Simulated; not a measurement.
# Li2Sn5, one structure, two calculations

Cell: a Materials Project structure (computed, not necessarily an observed phase) whose atoms were relaxed with PBE, the cell held.

Space group P4/mbm (No. 127); a = 10.2924, c = 3.1072 Å.

```csv
site,Wyckoff,site symmetry,x,y,z
Li,4h,m.2m,0.8254,0.3254,0.5000
Sn5,8i,m..,0.7953,0.0685,0.0000
Sn9,2d,m.mm,0.0000,0.5000,0.0000
```

One atom of each set is listed.

First run. All values are calculated (DFT, PBE, plane waves and PAW, scalar-relativistic, 420 eV cutoff, Γ-centred 4×4×11 k-points, Fermi–Dirac smearing 0.05 eV), not measured.

| site | V_zz (10²¹ V/m²) | η |
| --- | --- | --- |
| Li | 0.031 | 0.82 |
| Sn5 | 6.06 | 0.10 |
| Sn9 | 8.71 | 0.82 |

Second run. The same atoms and settings, except that the gradients are read without the response of the frozen cores to their surroundings (frozen_core: stored), which the first run includes.

Question: Given the first result, estimate the second.

Answer: 

```
site   V_zz     η  change of V_zz
  Li  0.031  0.82            0.00
 Sn5   5.70  0.11           -0.36
 Sn9   8.18  0.83           -0.53
```

The largest change of V_zz is on Sn9, from 8.71 to 8.18. In per cent, |V_zz| changes by -6 on Sn (all sites that start above 2).

The run finds no gap above 0.1 eV (a metal, or nearly one), so the gradients can move by 10 % or more with the k-mesh. Without spin–orbit coupling (the program notes it for Sn) the gradients can shift by some per cent, and by up to a factor of two, as the program warns.

Time and hardware: of two timed runs behind this (inputs of 14 atoms), the shorter needed 2.5 min of wall time and the longer 5.2 min, on one thread of Arm Neoverse V1. Launch command: `dft run input.yaml --threads 1 --pin off --max-ram 3072MiB --backend cpu --events-out ev --progress --plain --runs-dir out`. The hosts were shared, and the program was a development build.
